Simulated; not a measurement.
Something may be wrong with this calculation of EuN.

The input input.yaml:

```yaml
crystal:
  lattice:
    - [0.0, 2.507, 2.507]
    - [2.507, 0.0, 2.507]
    - [2.507, 2.507, 0.0]
  atoms:
    - { symbol: Eu, position: [0.0, 0.0, 0.0], spin: 7.0 }
    - { symbol: "N", position: [0.5, 0.5, 0.5] }
hamiltonian:
  xc: r2scan
  pseudopotentials: { kind: paw }
magnetization:
  spin_polarized: true
kpoints:
  mp_grid: { grid: [9, 9, 9] }
  band_path:
    path:
      - [[0.0, 0.0, 0.0], [0.5, 0.0, 0.5], [0.5, 0.25, 0.75], [0.375, 0.375, 0.75], [0.0, 0.0, 0.0], [0.5, 0.5, 0.5], [0.625, 0.25, 0.625], [0.5, 0.25, 0.75], [0.5, 0.5, 0.5], [0.375, 0.375, 0.75]]
      - [[0.625, 0.25, 0.625], [0.5, 0.0, 0.5]]
    npoints: 14
scf:
  occupations: { method: fixed }
  n_extra_bands: 6
  max_iter: 80
output:
  forces: true
  stress: true
  eigenvalues: true
  fatbands: false
```

Potentials or basis: built-in PAW.

Run with:

```console
$ dft run input.yaml --threads 2 --pin off --max-ram 5632MiB --backend cpu --events-out ev --progress --plain --runs-dir out
```

Output:

```text
Error: inconsistent input (scf.occupations.method, magnetization): a σ = 0 step fill (method: fixed, or a smearing width below the step floor) with no hard lock on the total moment puts the same N_el/2 bands in each spin channel, which gives a total moment of zero, but the starting moments sum to +7.0000 μB; make the starting moments (crystal.atoms[].spin / magnetization.per_species / magnetization.initial_magnetization) sum to zero, or set magnetization.spin_locking.lock_magnetization: hard with an even integer magnetization.initial_magnetization, or use a smearing method with a finite width, such as fermi_dirac
```

Task: How did it end, and where is the flaw?

Result: The program refused the input. The input holds a flaw that was put in on purpose: fixed occupations whatever the gap (scf.occupations = method fixed).
